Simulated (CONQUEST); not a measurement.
# HgF2 (Fm-3m) in CONQUEST: equation of state

Aim: energy against volume of HgF2 in PBE, for its equilibrium volume and stiffness.

All numbers are computed with CONQUEST 1.3; they aren't measurements. Logs are shortened: lines on timing, memory, paths and dates and some standing lists are left out, and cuts for length are marked.

## Step 1: The structure

The structure is cubic, space group Fm-3m (No. 225). Conventional cell: a = 5.540 Å, b = 5.540 Å, c = 5.540 Å, α = 90.00°, β = 90.00°, γ = 90.00°. Around Hg (site symmetry m-3m) lie 8 F at 2.40 Å. F (site symmetry -43m) is surrounded by 4 Hg at 2.40 Å.

## Step 2: Equation of state, PBE, 13.32 Å³/atom (volume scaled by 0.94)

Conquest_input reads:

```
IO.Title HgF2
IO.Coordinates coords.dat
IO.FractionalAtomicCoords T
IO.Iprint 2
IO.Iprint_init 1
General.NumberOfSpecies 2
General.PseudopotentialType hamann
AtomMove.TypeOfRun static
AtomMove.FullStress T
Grid.PointsAlongX 48
Grid.PointsAlongY 48
Grid.PointsAlongZ 60
DM.SolutionMethod diagon
Diag.MPMesh T
Diag.GammaCentred T
Diag.MPMeshX 7
Diag.MPMeshY 7
Diag.MPMeshZ 5
Diag.kT 0.00183747
minE.SCTolerance 1e-6
SC.MaxIters 100
IO.AtomChargeOutput T
%block ChemicalSpeciesLabel
1 200.590 Hg
2 19.000 F
%endblock
```

coords.dat reads:

```
    7.2516402665     0.0000000000     0.0000000000
    0.0000000000     7.2516402665     0.0000000000
    0.0000000000     0.0000000000    10.2553680137
6
  0.0000000000   0.0000000000   0.0000000000 1 T T T
  0.5000000000   0.5000000000   0.5000000000 1 T T T
  0.0000000000   0.5000000000   0.2500000000 2 T T T
  0.5000000000   0.0000000000   0.7500000000 2 T T T
  0.0000000000   0.5000000000   0.7500000000 2 T T T
  0.5000000000   0.0000000000   0.2500000000 2 T T T
```

Potentials or basis: PseudoDojo NC PBE, DZP, grid of 48 × 48 × 60 points.

Run with:

```sh
Conquest
```

What it wrote:

```text
Simulation cell dimensions:     7.2516 a0 x     7.2516 a0 x    10.2554 a0

      Atomic coordinates (a0)
         Atom         X         Y         Z  Species
            1    0.0000    0.0000    0.0000        1
            2    3.6258    3.6258    5.1277        1
            3    0.0000    3.6258    2.5638        2
            4    3.6258    0.0000    7.6915        2
            5    0.0000    3.6258    7.6915        2
            6    3.6258    0.0000    2.5638        2

         Monkhorst-Pack mesh:   7 x   7 x   5 gamma-centred
        This calculation includes non-local pseudopotentials,
         with a maximum core radius of      6.61936088

    Job title: HgF2
    Job to be run: static calculation

[... 5 lines left out ...]
      Using Fermi-Dirac smearing

    Integration grid size:     48 x   48 x   60

    Integration grid spacing:  0.151 a0 x 0.151 a0 x 0.171 a0

    Number of species:  2
    --------------------------------------------------------
    |   #  mass (au)  Charge (e)  SF Rad (a0)  NSF  Label  |
    --------------------------------------------------------
    |   1    200.590      20.000        6.837   19  Hg     |
    |   2     19.000       7.000        4.615   13  F      |
    --------------------------------------------------------
          SCF tolerance:                 0.00000100
          SCF iterations:               100

    The functional used will be GGA PBE96

           radial cut-off to be used is taken to be max PAO cut-off radius for this species:    6.619361

           greatest ang. mom. for making density from PAOs:  2

           radial cut-off to be used is taken to be max PAO cut-off radius for this species:    4.420713

           greatest ang. mom. for making density from PAOs:  2
    Minimum blocs/proc is     2160. Maximum blocs/proc is     2160
    set_atom_dens: In set_atomic_density, electrons :      68.000000000000
 matrix_size & matrix_size_padH =           90          90

    Screened ion int: energy:    -347.991272343287 Ha

    new_SC_potl: Starting.  Tolerance:  0.10000E-05

    PulayMixSC: Starting Pulay mixing, A_up =  0.500 A_dn =  0.500
    PulayMixSC: Spin non-polarised calculation.
          Harris-Foulkes Energy            :      -431.856382638684124 Ha
          (TS=0 as O(N) or entropic contribution is negligible)
          DFT Total Energy                 :      -431.630589869163600 Ha
          Total number of electrons        :        67.999999999998266
    PulayMixSC: Pulay iteration     1 residual:              0.34130E-02
          Harris-Foulkes Energy            :      -431.784903286886106 Ha
          GroundState Energy (E-(1/2)TS)   :      -431.784903892561147 Ha
          Free Energy (E-TS)               :      -431.784904498236187 Ha
          DFT Total Energy                 :      -431.743875325983254 Ha
          Total number of electrons        :        68.000004289602941
    PulayMixSC: Pulay iteration     2 residual:              0.21999E-02
          Harris-Foulkes Energy            :      -431.770874738740815 Ha
          GroundState Energy (E-(1/2)TS)   :      -431.770874761954587 Ha
          Free Energy (E-TS)               :      -431.770874785168360 Ha
          DFT Total Energy                 :      -431.769964797037801 Ha
          Total number of electrons        :        68.000004657139428
    PulayMixSC: Pulay iteration     3 residual:              0.68239E-03
          Harris-Foulkes Energy            :      -431.770161348405509 Ha
          GroundState Energy (E-(1/2)TS)   :      -431.770161372688619 Ha
          Free Energy (E-TS)               :      -431.770161396971673 Ha
          DFT Total Energy                 :      -431.770089081396861 Ha
          Total number of electrons        :        68.000006319955205
    PulayMixSC: Pulay iteration     4 residual:              0.59087E-04
          Harris-Foulkes Energy            :      -431.770143242366430 Ha
          GroundState Energy (E-(1/2)TS)   :      -431.770143257771792 Ha
          Free Energy (E-TS)               :      -431.770143273177098 Ha
          DFT Total Energy                 :      -431.770115027543284 Ha
          Total number of electrons        :        68.000006324107559
    PulayMixSC: Pulay iteration     5 residual:              0.38785E-04
          Harris-Foulkes Energy            :      -431.770132666884820 Ha
          GroundState Energy (E-(1/2)TS)   :      -431.770132690010939 Ha
          Free Energy (E-TS)               :      -431.770132713137002 Ha
          DFT Total Energy                 :      -431.770132632719879 Ha
          Total number of electrons        :        68.000007990192287
    PulayMixSC: Pulay iteration     6 residual:              0.14909E-05
          Harris-Foulkes Energy            :      -431.770132654331803 Ha
          GroundState Energy (E-(1/2)TS)   :      -431.770132677429842 Ha
          Free Energy (E-TS)               :      -431.770132700527881 Ha
          DFT Total Energy                 :      -431.770132654264671 Ha
          Total number of electrons        :        68.000007068383297
    PulayMixSC: Pulay iteration     7 residual:              0.11422E-06
    PulayMixSC: Reached SCF tolerance of  0.11422E-06 after      7 iterations
      | Number of electrons      =        68.000007
      |* band energy as 2Tr[K.H] =       -71.040554827125419 Ha
      |  screened ion-ion energy =      -347.991272343287392 Ha
      |  Ha correction           =        -0.746160437494929 Ha
      |  XC correction           =       -11.992139509985803 Ha
      | GS Energy as E-(1/2)TS   =      -431.770132677429842 Ha
      | Free Energy as E-TS      =      -431.770132700527881 Ha
      |* Harris-Foulkes energy   =      -431.770132654331803 Ha
      |* DFT total energy        =      -431.770132654264671 Ha
      |  estimated accuracy      =        -0.000000000067132 Ha

    force: Forces on atoms (Ha/a0)
    force:  Atom   X              Y              Z
    force:     1  -0.0000000000   0.0000000000   0.0000000000
    force:     2   0.0000000000   0.0000000000  -0.0000000000
    force:     3  -0.0000000000   0.0000000000  -0.0000000000
    force:     4   0.0000000000   0.0000000000   0.0000000000
    force:     5   0.0000000000   0.0000000000   0.0000000000
    force:     6   0.0000000000  -0.0000000000  -0.0000000000

    force: Maximum force :        0.00000000(Ha/a0) on atom         1 in z direction
    force: Force Residual:        0.00000000 Ha/a0
    force: Total stress:        -14.45092912     0.00000000     0.00000000 GPa
                             0.00000000   -14.45092912     0.00000000
                             0.00000000     0.00000000   -13.82461464
    force: Average pressure:     14.24215763 GPa

    force: Finished force
    get_E_and_F: Change in energy during last step of electronic optimisation:  0.12553E-07

    BIBLIOGRAPHY: Please consider citing the following references in the conquest.bib file

    CONQUEST:         Bowler2002pt, Miyazaki2004, Nakata2020
    Basis:            Bowler2019
    DM:               Bowler:2006xr
    Pseudopotentials: Hamann2013, Bowler2019
    XC functional:    Perdew1996
```

Run time: 39 s. Hardware: 1 thread of AMD EPYC 9R45 (Zen 5), shared host; peak memory 0.76 GiB.

What came out:

| Property | Result |
| --- | --- |
| Free energy | -11749.0639 eV |
| Pressure | 14.2 GPa |
| Band gap on the k mesh | 0.95 eV |
| Mulliken charges | Hg +0.98; F -0.49 e |

Caveat: Mulliken charges move with the basis; spin-orbit coupling is left out, which moves the levels of the heavy elements; an odd mesh through Γ misses points on the zone boundary, where band edges often lie; the basis of atomic orbitals isn't converged, which shifts pressures, moduli and gaps; the run breaks the cell's symmetry a little.

## Step 3: Equation of state, PBE, 13.60 Å³/atom (volume scaled by 0.96)

Conquest_input is that of step 2.

Edit coords.dat of step 2 so:

```diff
@@ -1,4 +1,4 @@
-    7.2516402665     0.0000000000     0.0000000000
-    0.0000000000     7.2516402665     0.0000000000
-    0.0000000000     0.0000000000    10.2553680137
+    7.3027098384     0.0000000000     0.0000000000
+    0.0000000000     7.3027098384     0.0000000000
+    0.0000000000     0.0000000000    10.3275912947
 6
```

Potentials or basis: PseudoDojo NC PBE, DZP, grid of 48 × 48 × 60 points.

Run with:

```sh
Conquest
```

It took 38 s on 1 thread of AMD EPYC 9R45 (Zen 5), shared host; peak memory 0.76 GiB.

Results (log left out):

```yaml
Free_energy: -11749.1992 eV
Pressure: 11.3 GPa
Band_gap_on_the_k_mesh: 0.94 eV
Mulliken_charges: Hg +0.97; F -0.48 e
```

Caveat: Mulliken charges move with the basis; spin-orbit coupling is left out, which moves the levels of the heavy elements; an odd mesh through Γ misses points on the zone boundary, where band edges often lie; the basis of atomic orbitals isn't converged, which shifts pressures, moduli and gaps.

## Step 4: Equation of state, PBE, 13.89 Å³/atom (volume scaled by 0.98)

Conquest_input is that of step 3.

Edit coords.dat of step 3 so:

```diff
@@ -1,4 +1,4 @@
-    7.3027098384     0.0000000000     0.0000000000
-    0.0000000000     7.3027098384     0.0000000000
-    0.0000000000     0.0000000000    10.3275912947
+    7.3530749460     0.0000000000     0.0000000000
+    0.0000000000     7.3530749460     0.0000000000
+    0.0000000000     0.0000000000    10.3988183131
 6
```

Run with:

```sh
Conquest
```

Wall time 38 s (1 thread of AMD EPYC 9R45 (Zen 5), shared host); peak memory 0.76 GiB.

It converged, with:

- Free energy: -11749.3039 eV
- Pressure: 8.7 GPa
- Band gap on the k mesh: 0.94 eV
- Mulliken charges: Hg +0.96; F -0.48 e

Caveat: Mulliken charges move with the basis; spin-orbit coupling is left out, which moves the levels of the heavy elements; an odd mesh through Γ misses points on the zone boundary, where band edges often lie; the basis of atomic orbitals isn't converged, which shifts pressures, moduli and gaps; the run breaks the cell's symmetry a little.

## Step 5: Equation of state, PBE, 14.17 Å³/atom

Conquest_input is that of step 4.

Edit coords.dat of step 4 so:

```diff
@@ -1,4 +1,4 @@
-    7.3530749460     0.0000000000     0.0000000000
-    0.0000000000     7.3530749460     0.0000000000
-    0.0000000000     0.0000000000    10.3988183131
+    7.4027593919     0.0000000000     0.0000000000
+    0.0000000000     7.4027593919     0.0000000000
+    0.0000000000     0.0000000000    10.4690827304
 6
```

Run with:

```sh
Conquest
```

Wall time 38 s (1 thread of AMD EPYC 9R45 (Zen 5), shared host); peak memory 0.73 GiB.

The run converged. Its results:

```
Free energy            : -11749.3828 eV
Pressure               : 6.2 GPa
Band gap on the k mesh : 0.93 eV
Mulliken charges       : Hg +0.95; F -0.48 e
```

Caveat: Mulliken charges move with the basis; spin-orbit coupling is left out, which moves the levels of the heavy elements; an odd mesh through Γ misses points on the zone boundary, where band edges often lie; the basis of atomic orbitals isn't converged, which shifts pressures, moduli and gaps; the run breaks the cell's symmetry a little.

## Step 6: Equation of state, PBE, 14.45 Å³/atom (volume scaled by 1.02)

Conquest_input is that of step 5.

Edit coords.dat of step 5 so:

```diff
@@ -1,4 +1,4 @@
-    7.4027593919     0.0000000000     0.0000000000
-    0.0000000000     7.4027593919     0.0000000000
-    0.0000000000     0.0000000000    10.4690827304
+    7.4517857172     0.0000000000     0.0000000000
+    0.0000000000     7.4517857172     0.0000000000
+    0.0000000000     0.0000000000    10.5384164248
 6
```

Potentials or basis: PseudoDojo NC PBE, DZP, grid of 48 × 48 × 60 points.

Run with:

```sh
Conquest
```

Run time: 37 s. Hardware: 1 thread of AMD EPYC 9R45 (Zen 5), shared host; peak memory 0.73 GiB.

It converged, with:

| Item | Value |
| --- | --- |
| Free energy | -11749.4345 eV |
| Pressure | 3.6 GPa |
| Band gap on the k mesh | 0.92 eV |
| Mulliken charges | Hg +0.94; F -0.47 e |

Caveat: Mulliken charges move with the basis; spin-orbit coupling is left out, which moves the levels of the heavy elements; an odd mesh through Γ misses points on the zone boundary, where band edges often lie; the basis of atomic orbitals isn't converged, which shifts pressures, moduli and gaps.

## Step 7: Equation of state, PBE, 14.74 Å³/atom (volume scaled by 1.04)

Conquest_input is that of step 6.

Edit coords.dat of step 6 so:

```diff
@@ -1,4 +1,4 @@
-    7.4517857172     0.0000000000     0.0000000000
-    0.0000000000     7.4517857172     0.0000000000
-    0.0000000000     0.0000000000    10.5384164248
+    7.5001752922     0.0000000000     0.0000000000
+    0.0000000000     7.5001752922     0.0000000000
+    0.0000000000     0.0000000000    10.6068496178
 6
```

Run with:

```sh
Conquest
```

Run time: 37 s. Hardware: 1 thread of AMD EPYC 9R45 (Zen 5), shared host; peak memory 0.73 GiB.

The run converged. Its results:

```yaml
Free_energy: -11749.4619 eV
Pressure: 1.7 GPa
Band_gap_on_the_k_mesh: 0.91 eV
Mulliken_charges: Hg +0.94; F -0.47 e
```

Caveat: Mulliken charges move with the basis; spin-orbit coupling is left out, which moves the levels of the heavy elements; an odd mesh through Γ misses points on the zone boundary, where band edges often lie; the basis of atomic orbitals isn't converged, which shifts pressures, moduli and gaps; the run breaks the cell's symmetry a little.

## Step 8: Equation of state, PBE, 15.02 Å³/atom (volume scaled by 1.06)

Conquest_input is that of step 7.

Edit coords.dat of step 7 so:

```diff
@@ -1,4 +1,4 @@
-    7.5001752922     0.0000000000     0.0000000000
-    0.0000000000     7.5001752922     0.0000000000
-    0.0000000000     0.0000000000    10.6068496178
+    7.5479483973     0.0000000000     0.0000000000
+    0.0000000000     7.5479483973     0.0000000000
+    0.0000000000     0.0000000000    10.6744109909
 6
```

Run with:

```sh
Conquest
```

Wall time 37 s (1 thread of AMD EPYC 9R45 (Zen 5), shared host); peak memory 0.71 GiB.

Results (log left out):

```yaml
Free_energy: -11749.4716 eV
Pressure: 0.1 GPa
Band_gap_on_the_k_mesh: 0.91 eV
Mulliken_charges: Hg +0.93; F -0.46 e
```

Caveat: Mulliken charges move with the basis; spin-orbit coupling is left out, which moves the levels of the heavy elements; an odd mesh through Γ misses points on the zone boundary, where band edges often lie; the basis of atomic orbitals isn't converged, which shifts pressures, moduli and gaps.

## Step 9: Equation of state, PBE

Potentials or basis: PseudoDojo NC PBE, DZP, grid of 48 × 48 × 60 points.

No new run: the results of the series are fitted here.

What came out:

```
Equilibrium volume : 14.99 Å³/atom (rough: see the caveat)
Bulk modulus       : 97 GPa (rough)
```

Energy against volume, from the lowest point:
```csv
volume (Å³/atom),energy (meV/atom)
13.319,67.95
13.603,45.40
13.886,27.95
14.169,14.80
14.453,6.18
14.736,1.61
15.019,0.00
```

Caveat: the minimum lies near or beyond the end of the volumes run; the DZP basis gives volumes some 2 % larger than converged bases do, and moduli off by several per cent; the basis of atomic orbitals isn't converged, which shifts pressures, moduli and gaps. The run has no spin-orbit coupling, so splittings on Hg are missing.
